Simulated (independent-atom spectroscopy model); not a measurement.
Simulated for a thin foil from relativistic binary-encounter-Bethe cross sections with tabulated yields, Coster-Kronig feeding and branching; no absorption or detector response. Only a fixed set of main lines is modelled (Kα, Kβ; from Sc Lℓ, Lη, Lα, Lβ1-4,6,15, Lγ1-3; from Gd Mα and Mβ, which are rough), and Siegbahn partners within 80 eV are merged at their weighted mean. Lines under 0.5 % are left out. Conditions: 80 keV beam, spectrum up to 40 keV.

**Question.** Which composition gives this spectrum?

```
energy (keV)  relative intensity
       0.525               100.0
       1.582                 3.8
       1.649                 1.4
       1.806                96.3
       1.872                41.3
       1.902                0.56
       1.943                 5.7
       2.196                0.72
       2.377                 1.2
       2.696                31.5
       2.834                11.4
       2.905                 1.1
       2.906                 2.6
       3.001                 2.1
       3.144                0.78
       3.286                29.6
       3.487                11.5
       3.559                 3.0
       3.714                 3.3
       3.922                 1.3
       4.160                0.57
      14.142                41.2
      15.832                 6.5
      16.085                0.84
      20.074                 2.7
      20.216                 5.0
      22.715                 1.3
      24.002                 1.9
      24.210                 3.5
      27.263                0.98
```

In this model the signal per atom, relative to the largest, is 0.519 for the peak at 0.525, 1.00 for the peak at 1.806, 0.983 for the peak at 2.696, 0.922 for the peak at 3.286.

A. Sr₂In₃Rh₂O₆
B. Sr₃InRhO₆
C. Sr₂InRhO₆
D. Sr₂In₂RhO₅

**Answer.** B. Assignments: 0.525 O Kα1,2, 1.582 Sr Lℓ, 1.649 Sr Lη, 1.806 Sr Lα1,2, 1.872 Sr Lβ1, 1.902 Sr Lβ6, 1.943 Sr Lβ3,4, 2.196 Sr Lγ2,3, 2.377 Rh Lℓ, 2.696 Rh Lα1,2, 2.834 Rh Lβ1, 2.905 In Lℓ, 2.906 Rh Lβ3,4, 3.001 Rh Lβ2,15, 3.144 Rh Lγ1, 3.286 In Lα1,2, 3.487 In Lβ1, 3.559 In Lβ3,4, 3.714 In Lβ2,15, 3.922 In Lγ1, 4.160 In Lγ2,3, 14.142 Sr Kα1,2, 15.832 Sr Kβ1,3, 16.085 Sr Kβ2, 20.074 Rh Kα2, 20.216 Rh Kα1, 22.715 Rh Kβ1,3, 24.002 In Kα2, 24.210 In Kα1, 27.263 In Kβ1,3. Intensity over signal per atom gives O 100.0/0.519 ≈ 190, Sr 96.3/1.00 ≈ 96, Rh 31.5/0.983 ≈ 32, In 29.6/0.922 ≈ 32, in the ratio 6 : 3 : 1 : 1.
